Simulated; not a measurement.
Li2HfN2 (P-3m1) from a database of computed structures at its r2SCAN geometry, run in a plane-wave code at 4 levels of theory. No spin polarisation and no zero-point or thermal motion.

The r2SCAN input:
```yaml
crystal:
  lattice:
    - [3.2438082549, 0.0, 0.0]
    - [-1.6219041275, 2.8092203537, 0.0]
    - [0.0, 0.0, 5.4228839291]
  atoms:
    - { symbol: Li, position: [0.6666666667, 0.3333333333, 0.3834678931] }
    - { symbol: Li, position: [0.3333333333, 0.6666666667, 0.6165321069] }
    - { symbol: Hf, position: [0.0, 0.0, 0.0] }
    - { symbol: "N", position: [0.6666666667, 0.3333333333, 0.778423929] }
    - { symbol: "N", position: [0.3333333333, 0.6666666667, 0.221576071] }
kpoints:
  mp_grid: { grid: [12, 12, 6] }
  band_path:
    path:
      - [0.0, 0.0, 0.0]
      - [0.5, 0.0, 0.0]
      - [0.3333333333, 0.3333333333, 0.0]
      - [0.0, 0.0, 0.5]
      - [0.5, 0.0, 0.5]
      - [0.3333333333, 0.3333333333, 0.5]
      - [0.0, 0.5, 0.5]
    npoints: 1
hamiltonian:
  xc: r2scan
scf:
  occupations: { method: fixed }
  n_extra_bands: 5
output:
  forces: true
  stress: true
  eigenvalues: true
```

Main results, then, where recorded, the levels near the gap in eV from the Fermi energy (columns number the bands from 0), one row a point of the path (Γ, M, K, A, L, H, L):
```
Crystal: 5 atoms, lattice volume = 49.416 Å³
Symmetry: 12 space group operations
Space group: P-3m1 (ITA 164)
```
```
Basis set: ecut = 500 eV, 1285 PW (Γ)
k-points: 100 of 864
SCF 1 converged in 7 iterations: F = -16919.738495 eV  dr2 = 3.35e-8
Free energy (F): -16919.738495 eV
Fermi energy:    12.129777 eV
--- Forces (eV/Å), atoms counted from 1 ---
  atom   1  Li      0.00000      0.00000    -0.00029
  atom   2  Li      0.00000      0.00000      0.00029
  atom   3  Hf      0.00000      0.00000      0.00000
  atom   4  N       0.00000      0.00000    -0.00082
  atom   5  N       0.00000      0.00000      0.00082
--- Stress (GPa, compression-positive) ---
        0.012794       0.000000       0.000000
        0.000000       0.012794       0.000000
        0.000000       0.000000       0.005272
  P = ⅓ Tr σ = 0.0103 GPa (0.103 kbar)
```
```tsv
band_16	band_17	band_18	band_19	band_20	band_21	band_22	band_23
-2.925	-2.925	-0.394	0.000	0.000	3.883	3.883	4.398
-3.069	-2.731	-2.615	-1.457	-1.254	2.407	6.223	6.603
-3.452	-3.452	-2.286	-2.286	-1.440	3.870	5.500	5.500
-2.850	-2.850	-2.033	-0.196	-0.196	3.793	3.793	4.845
-3.280	-2.879	-2.762	-0.917	-0.850	2.266	5.155	6.417
-3.510	-3.463	-2.460	-2.098	-2.098	4.606	5.056	5.056
-3.280	-2.879	-2.762	-0.917	-0.850	2.266	5.155	6.417
```

r2SCAN gives an indirect gap of 2.27 eV, from Γ to L; the least direct gap is 3.12 eV at L.

HSE06. Against the first input these blocks differ (the band path and keys that only write files left aside):
```yaml
kpoints:
  mp_grid: { grid: [6, 6, 4] }
hamiltonian:
  xc: hse06
```

```
Basis set: ecut = 420 eV, 967 PW (Γ)
k-points: 24 of 144
SCF 1 stopped early in 2 iterations: F = -16904.583508 eV  dr2 = 3.48e-4
Exchange kernel: α = 0.2500, screened, ω = 0.2079 Å⁻¹, Wigner–Seitz truncation, v(0) = 1044.7084 eV·Å³, q-mesh 6×6×4
SCF 2 stopped early in 7 iterations: F = -16905.009377 eV  dr2 = 3.77e-6
hybrid outer 1: dexx = +1.842e-2 eV, tail = 1.03e-3 eV
SCF 3 converged in 6 iterations: F = -16905.009070 eV  dr2 = 2.88e-10
hybrid outer 2: dexx = +2.028e-6 eV, tail = 1.26e-7 eV, Δε = 5.63e-3 eV, ΔF = 2.17e-3 eV/Å
SCF 4 converged in 2 iterations: F = -16905.009070 eV  dr2 = 3.80e-10
hybrid outer 3: dexx = +1.479e-9 eV, tail = 1.19e-9 eV, Δε = 1.10e-4 eV, ΔF = 3.68e-5 eV/Å
Free energy (F): -16905.009070 eV
Fermi energy:    11.635253 eV
--- Forces (eV/Å), atoms counted from 1 ---
  atom   1  Li      0.00000      0.00000      0.01734
  atom   2  Li      0.00000      0.00000    -0.01734
  atom   3  Hf      0.00000      0.00000      0.00000
  atom   4  N       0.00000      0.00000      0.05324
  atom   5  N       0.00000      0.00000    -0.05324
--- Stress (GPa, compression-positive) ---
       -0.432779       0.000000       0.000000
        0.000000      -0.432779       0.000000
        0.000000       0.000000      -0.614749
  P = ⅓ Tr σ = -0.4934 GPa (-4.934 kbar)
```
```tsv
band_16	band_17	band_18	band_19	band_20	band_21	band_22	band_23
-3.122	-3.122	-0.421	0.000	0.000	4.726	4.726	5.224
-3.259	-2.990	-2.787	-1.585	-1.361	3.076	7.118	7.656
-3.746	-3.746	-2.439	-2.439	-1.585	4.572	6.414	6.414
-3.037	-3.037	-2.201	-0.214	-0.214	4.624	4.624	5.700
-3.577	-3.075	-2.939	-0.988	-0.928	2.932	5.654	7.439
-3.813	-3.752	-2.670	-2.227	-2.227	5.477	5.895	5.895
-3.577	-3.075	-2.939	-0.988	-0.928	2.932	5.654	7.439
```

The HSE06 gap is indirect, 2.93 eV (Γ to L), below the direct gap of 3.86 eV at L. The mean pressure at these positions is -0.5 GPa, compression counted positive. The stress of a hybrid is loosely converged here.

Task: Another run on the same cell gave
```
Basis set: ecut = 420 eV, 967 PW (Γ)
k-points: 24 of 144
SCF 1 stopped early in 2 iterations: F = -16904.581276 eV  dr2 = 2.08e-4
SCF 2 stopped early in 7 iterations: F = -16903.580779 eV  dr2 = 9.49e-7
hybrid outer 1: dexx = +4.631e-3 eV, tail = 1.18e-4 eV
SCF 3 converged in 5 iterations: F = -16903.580743 eV  dr2 = 2.20e-10
hybrid outer 2: dexx = +1.489e-7 eV, tail = 8.15e-9 eV, Δε = 1.80e-3 eV, ΔF = 6.76e-4 eV/Å
Free energy (F): -16903.580743 eV
Fermi energy:    11.762932 eV
--- Forces (eV/Å), atoms counted from 1 ---
  atom   1  Li      0.00000      0.00000      0.00011
  atom   2  Li      0.00000      0.00000    -0.00011
  atom   3  Hf      0.00000      0.00000      0.00000
  atom   4  N       0.00000      0.00000    -0.04366
  atom   5  N       0.00000      0.00000      0.04366
--- Stress (GPa, compression-positive) ---
        1.071003       0.000000       0.000000
        0.000000       1.071003       0.000000
        0.000000       0.000000       0.907727
  P = ⅓ Tr σ = 1.0166 GPa (10.166 kbar)
```
```tsv
band_16	band_17	band_18	band_19	band_20	band_21	band_22	band_23
-3.041	-3.041	-0.416	0.000	0.000	4.570	4.570	5.043
-3.215	-2.881	-2.714	-1.536	-1.315	2.999	6.899	7.404
-3.639	-3.639	-2.380	-2.380	-1.526	4.453	6.217	6.217
-2.959	-2.959	-2.161	-0.210	-0.210	4.472	4.472	5.500
-3.460	-2.992	-2.878	-0.958	-0.889	2.841	5.552	7.186
-3.701	-3.652	-2.612	-2.175	-2.175	5.301	5.722	5.722
-3.460	-2.992	-2.878	-0.958	-0.889	2.841	5.552	7.186
```
Which level of theory gave it?

Result: It is DDH-PBE0, judged by the exchange loop and the size of the gap (a near hybrid could fit too), on 6×6×4; the blocks that differ from the first input, but for the band path:
```yaml
crystal:
  # lattice and atoms as above
  host: atoms
kpoints:
  mp_grid: { grid: [6, 6, 4] }
hamiltonian:
  xc:
    exchange: pbe
    correlation: pbe
    exx: { coeff: inverse_dielectric }
```
DDH-PBE0 gives an indirect gap of 2.84 eV, from Γ to L; the least direct gap is 3.73 eV at L. The mean pressure at these positions is +1.0 GPa, compression counted positive. (The program warns that its thresholds are loose for a hybrid's stress.)

Task: In the first input these blocks are replaced (the band path and keys that only write files left aside):
```yaml
kpoints:
  mp_grid: { grid: [6, 6, 4] }
hamiltonian:
  xc: r2scan0
```
What comes out?

Result:
```
Basis set: ecut = 500 eV, 1285 PW (Γ)
k-points: 24 of 144
SCF 1 stopped early in 5 iterations: F = -16919.737979 eV  dr2 = 1.15e-5
SCF 2 stopped early in 8 iterations: F = -16914.779838 eV  dr2 = 1.50e-6
hybrid outer 1: dexx = +1.595e-2 eV, tail = 5.34e-4 eV
SCF 3 converged in 5 iterations: F = -16914.779909 eV  dr2 = 5.81e-10
hybrid outer 2: dexx = +1.648e-6 eV, tail = 5.52e-7 eV, Δε = 5.83e-3 eV, ΔF = 8.81e-3 eV/Å
SCF 4 converged in 2 iterations: F = -16914.779910 eV  dr2 = 4.08e-10
hybrid outer 3: dexx = +1.522e-9 eV, tail = 1.63e-9 eV, Δε = 1.24e-4 eV, ΔF = 2.87e-5 eV/Å
Free energy (F): -16914.779910 eV
Fermi energy:    11.138812 eV
--- Forces (eV/Å), atoms counted from 1 ---
  atom   1  Li      0.00000      0.00000      0.04043
  atom   2  Li      0.00000      0.00000    -0.04043
  atom   3  Hf      0.00000      0.00000      0.00000
  atom   4  N       0.00000      0.00000      0.14623
  atom   5  N       0.00000      0.00000    -0.14623
--- Stress (GPa, compression-positive) ---
       -1.688341       0.000000       0.000000
        0.000000      -1.688341       0.000000
        0.000000       0.000000      -1.967082
  P = ⅓ Tr σ = -1.7813 GPa (-17.813 kbar)
```
```tsv
band_16	band_17	band_18	band_19	band_20	band_21	band_22	band_23
-3.207	-3.207	-0.431	0.000	0.000	5.738	5.738	6.291
-3.306	-3.058	-2.870	-1.634	-1.392	4.061	8.225	8.712
-3.812	-3.812	-2.499	-2.499	-1.637	5.609	7.483	7.483
-3.121	-3.121	-2.246	-0.214	-0.214	5.635	5.635	6.784
-3.655	-3.158	-3.003	-1.013	-0.957	3.931	6.767	8.519
-3.881	-3.812	-2.716	-2.285	-2.285	6.517	6.965	6.965
-3.655	-3.158	-3.003	-1.013	-0.957	3.931	6.767	8.519
```
r2SCAN0 gives an indirect gap of 3.93 eV, from Γ to L; the least direct gap is 4.89 eV at L. With the atoms held, the mean pressure is -1.8 GPa (compression positive). (The program warns that its thresholds are loose for a hybrid's stress.)

Small level splittings and stresses of the hybrids carry the error of their coarser meshes.

Totals of different functionals can't be compared.

Spin-orbit coupling is left out.

Time and hardware: 8 timed runs behind this (inputs of 5 atoms) took 1.4 to 45 s of wall time each (median 15 s), on 4 threads of Intel Xeon 6975P-C (Granite Rapids). Among them: PBE band structure, 1.4 s; r2SCAN single point, 2.4 s; PBE relaxation, 6.3 s; r2SCAN relaxation, 8.2 s; HSE06 single point, 25 s; r2SCAN0 single point, 36 s. Launch command: `dft run input.yaml --threads 4 --pin off --max-ram 5529MiB --backend cpu --events-out ev --progress --plain --runs-dir out`. Each time covers all that its run computed. The machines were shared, so the times are rough. The program was a development build.
